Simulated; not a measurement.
SnS:

```
Sn S
1.0
     2.07400   -5.74000    0.00000
     2.07400    5.74000    0.00000
     0.00000    0.00000    4.17700
Sn S
2 2
Direct
  0.12000 0.88000 0.75000
  0.88000 0.12000 0.25000
  0.34900 0.65100 0.75000
  0.65100 0.34900 0.25000
```

Measurements of this composition are mostly on another form, of space group No. 62.

| Item | Value |
| --- | --- |
| Program | unnamed code |
| Task | relaxation of cell and atoms |
| Functional | PBE |
| Dispersion | D4 |
| Potentials or basis | built-in PAW |
| Cutoff | 420 eV (not typed: the program's choice for these potentials) |
| k mesh | 7 × 7 × 7 |
| Occupations | fermi-dirac, width 0.05 eV |
| Spin | no spin polarisation |

At the start: volume 24.86 Å³/atom.

Q: How do energy, volume and symmetry change on relaxing?

A: It ends after 6 steps and the volume is 23.36 Å³/atom (-6.0 %); space group Cmcm (No. 63, to 0.05 Å).

Step by step:
| step | energy change (eV) | largest force (eV/Å) | volume (Å³) |
| --- | --- | --- | --- |
| 1 | 0.0000 | 0.4310 | 99.45 |
| 2 | -0.0874 | 0.0430 | 93.30 |
| 3 | -0.0888 | 0.0618 | 94.00 |
| 4 | -0.0900 | 0.0039 | 93.49 |
| 5 | -0.0900 | 0.0022 | 93.44 |
| 6 | -0.0890 | 0.0025 | 93.44 |

Final structure:
```cif
data_structure
_symmetry_space_group_name_H-M 'P 1'
_symmetry_Int_Tables_number 1
_cell_length_a 6.0266
_cell_length_b 6.0266
_cell_length_c 4.0611
_cell_angle_alpha 90.000
_cell_angle_beta 90.000
_cell_angle_gamma 140.690
_cell_volume 93.44
loop_
_atom_site_label
_atom_site_type_symbol
_atom_site_fract_x
_atom_site_fract_y
_atom_site_fract_z
_atom_site_occupancy
Sn1 Sn 0.12325 0.87675 0.75000 1
Sn2 Sn 0.87675 0.12325 0.25000 1
S1 S 0.35218 0.64782 0.75000 1
S2 S 0.64782 0.35218 0.25000 1
```

Caveat: the plane-wave basis is chosen anew once the cell has moved, so the energies of steps on either side of that aren't comparable.

Time and hardware: the PBE+D4 cell relaxation behind this (4 atoms in its input) took 53 s (wall time) on 2 threads of AMD EPYC (Zen 3), with a peak memory of 0.5 GiB. Launch command: `dft run input.yaml --threads 2 --pin off --max-ram 5632MiB --backend cpu --events-out ev --progress --plain --runs-dir out`. The host was shared, and the program was a development build.
